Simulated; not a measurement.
**Calculated gradients around a point defect for ZnO with iodine replacing O**

Defect: iodine replacing O, cell charge +1, 48 atoms; a supercell of ZnO (wurtzite type, P6_3mc) built from a structure deposited in the COD, with the ions relaxed around the defect (PBE).

```yaml
crystal:
  lattice:
    - [6.49862, 0.00000, 0.00000]
    - [-4.87396, 8.44195, 0.00000]
    - [0.00000, 0.00000, 10.41142]
  atoms:
    - { symbol: Zn, position: [0.14352, 0.24555, 0.27372] }
    - { symbol: Zn, position: [0.15899, 0.22794, 0.73602] }
    - { symbol: Zn, position: [0.18063, 0.56184, 0.24805] }
    - { symbol: Zn, position: [0.17043, 0.55827, 0.75670] }
    - { symbol: Zn, position: [0.11637, 0.82780, 0.27519] }
    - { symbol: Zn, position: [0.15546, 0.87487, 0.73426] }
    - { symbol: Zn, position: [0.73073, 0.25354, 0.27214] }
    - { symbol: Zn, position: [0.68550, 0.23125, 0.73670] }
    - { symbol: Zn, position: [0.65401, 0.54685, 0.24759] }
    - { symbol: Zn, position: [0.66588, 0.55577, 0.75658] }
    - { symbol: Zn, position: [0.67113, 0.89350, 0.24503] }
    - { symbol: Zn, position: [0.66660, 0.88835, 0.76002] }
    - { symbol: Zn, position: [0.33285, 0.10990, 0.92130] }
    - { symbol: Zn, position: [0.33314, 0.10862, 0.50336] }
    - { symbol: Zn, position: [0.33017, 0.44057, 0.99646] }
    - { symbol: Zn, position: [0.34054, 0.45224, 0.50498] }
    - { symbol: Zn, position: [0.33106, 0.78021, 0.99923] }
    - { symbol: Zn, position: [0.34247, 0.77438, 0.50374] }
    - { symbol: Zn, position: [0.83755, 0.11699, 0.99967] }
    - { symbol: Zn, position: [0.82482, 0.10163, 0.50323] }
    - { symbol: Zn, position: [0.83290, 0.44261, 0.99864] }
    - { symbol: Zn, position: [0.84178, 0.45555, 0.50433] }
    - { symbol: Zn, position: [0.83694, 0.77826, 0.00029] }
    - { symbol: Zn, position: [0.81797, 0.77342, 0.50367] }
    - { symbol: I, position: [0.32738, 0.10080, 0.17160] }
    - { symbol: O, position: [0.33403, 0.11063, 0.69773] }
    - { symbol: O, position: [0.32864, 0.44455, 0.18729] }
    - { symbol: O, position: [0.33773, 0.45070, 0.69170] }
    - { symbol: O, position: [0.33725, 0.77809, 0.18981] }
    - { symbol: O, position: [0.34156, 0.77612, 0.69072] }
    - { symbol: O, position: [0.83617, 0.11759, 0.19194] }
    - { symbol: O, position: [0.82634, 0.10360, 0.68944] }
    - { symbol: O, position: [0.84769, 0.45555, 0.18985] }
    - { symbol: O, position: [0.84169, 0.45426, 0.69141] }
    - { symbol: O, position: [0.81837, 0.76841, 0.19084] }
    - { symbol: O, position: [0.82095, 0.77444, 0.69085] }
    - { symbol: O, position: [0.16627, 0.22418, 0.45589] }
    - { symbol: O, position: [0.15977, 0.22557, 0.92659] }
    - { symbol: O, position: [0.16821, 0.55523, 0.43792] }
    - { symbol: O, position: [0.16855, 0.55693, 0.94460] }
    - { symbol: O, position: [0.16120, 0.88192, 0.45587] }
    - { symbol: O, position: [0.15726, 0.87812, 0.92535] }
    - { symbol: O, position: [0.67258, 0.22676, 0.45459] }
    - { symbol: O, position: [0.67989, 0.22765, 0.92745] }
    - { symbol: O, position: [0.66585, 0.55481, 0.43741] }
    - { symbol: O, position: [0.66564, 0.55445, 0.94492] }
    - { symbol: O, position: [0.66620, 0.88797, 0.43483] }
    - { symbol: O, position: [0.66929, 0.89178, 0.94866] }
```

Atoms are numbered from 1 in the order listed; like atoms form one site, named after its first atom.

The defect sits at fractional position (0.3274, 0.1008, 0.1716).

The numbers come from a DFT calculation (PBE, plane waves and PAW, scalar-relativistic, 420 eV cutoff, Γ-centred 3×2×2 k-points, Fermi–Dirac smearing 0.01 eV, cell charge +1).

V_zz is the principal component of the electric field gradient with the largest magnitude, η = (V_xx − V_yy)/V_zz and C_Q = eQV_zz/h.

Moments used: Q(127I) = -688.2 mb; Q(67Zn) = 122.0 mb; Q(17O) = -25.58 mb.

The last gradient column comes from a run on the pure host: its own cell of 4 atoms at the same lattice, PBE, 12×12×7 k-points, ions relaxed with PBE. Small differences can come from the two k-meshes. Its pressure is 5 GPa.

Problem. List the sites by distance from the defect with their parameters.

Solution. The run is not spin-polarised.

| site | atoms alike | distance (Å) | to the next image (Å) | V_zz (10²¹ V/m²) | η | C_Q (MHz) | V_zz (η) in the pure host |
| --- | --- | --- | --- | --- | --- | --- | --- |
| I | 1 | 0.00 | 6.50 | 6.82 | 0.78 | -114 | O -0.27 (0.00) |
| Zn1 | 1 | 2.50 | 4.88 | 8.91 | 0.23 | 26.3 | 0.52 (0.00) |
| Zn7 | 1 | 2.51 | 4.91 | 9.01 | 0.24 | 26.6 | 0.52 (0.00) |
| Zn5 | 1 | 2.54 | 6.43 | 10.70 | 0.07 | 31.6 | 0.52 (0.00) |
| Zn13 | 1 | 2.61 | 6.99 | 8.71 | 0.02 | 25.7 | 0.52 (0.00) |
| O42 | 1 | 3.18 | 7.22 | -3.46 | 0.80 | 2.14 | -0.27 (0.00) |
| O29 | 1 | 3.18 | 5.58 | 3.22 | 0.73 | -1.99 | -0.27 (0.00) |
| O44 | 1 | 3.23 | 5.56 | -3.43 | 0.98 | 2.12 | -0.27 (0.00) |
| O31 | 1 | 3.23 | 3.28 | 4.73 | 0.94 | -2.93 | -0.27 (0.00) |
| O38 | 1 | 3.24 | 5.54 | -3.43 | 0.96 | 2.12 | -0.27 (0.00) |
| O35 | 1 | 3.28 | 5.57 | 2.97 | 0.69 | -1.84 | -0.27 (0.00) |
| O27 | 1 | 3.35 | 5.64 | 1.99 | 0.90 | -1.23 | -0.27 (0.00) |
| O34 | 1 | 6.04 | 6.39 | -0.62 | 0.87 | 0.382 | -0.27 (0.00) |
| Zn4 | 1 | 6.50 | 6.64 | -1.04 | 0.42 | -3.08 | 0.52 (0.00) |

The nearest sites are listed, then the nearest (where missing) and the farthest of each element: 14 of 48 sites, with |V_zz| up to 3.83 on the others.

Against the pure host, among the host's own atoms, the gradient tensor moves most on Zn5 at 2.54 Å, by 10.90 along its most changed direction (V_zz from 0.52 to 10.70, now along another axis); on Zn4, the farthest listed (6.50 Å), it moves by 1.52. On Zn1, Zn7, Zn5, O29, O31, O35 and O27 the largest value lies along another axis than in the host, so the two V_zz can't be compared directly. On Zn4 the defect's part outweighs the host's, and V_zz turns sign along the same axis.

The impurity has 4 Zn at 2.50–2.61 Å.

The defect repeats with the cell of 48 atoms, so it feels its images. O31, O34 and Zn4 lie about as near to a second image as to the first, so V_zz and η there (zeros too) aren't those beside a lone defect. The shape of the repeated cell lowers the symmetry of the defect's site from 3m to 1, so η and the spread among like neighbours partly reflect the cell. A uniform background compensates the cell's charge. Without spin–orbit coupling the gradients at and beside I can be off by some per cent, at some sites by more. With a gap of 0.8 eV on this mesh, small gradients can still move by 0.1 × 10²¹ V/m² or more as the k-mesh gets denser. The cell keeps the host's lattice, and with the defect in it the PBE pressure is 10 GPa (in a charged cell this depends on the convention for the mean potential). Where η is near 1 the sign of V_zz means little.

Of two timed runs behind this (inputs of 4 to 48 atoms), the shorter took 39 s of wall time and the longer 5.5 min, on 1 to 4 threads of Arm Neoverse N1 or Arm Neoverse V2. Launch command of the longer: `dft run input.yaml --threads 4 --pin off --max-ram 8192MiB --backend cpu --events-out ev --progress --plain --runs-dir out`. The machines were shared, and the program was a development build.
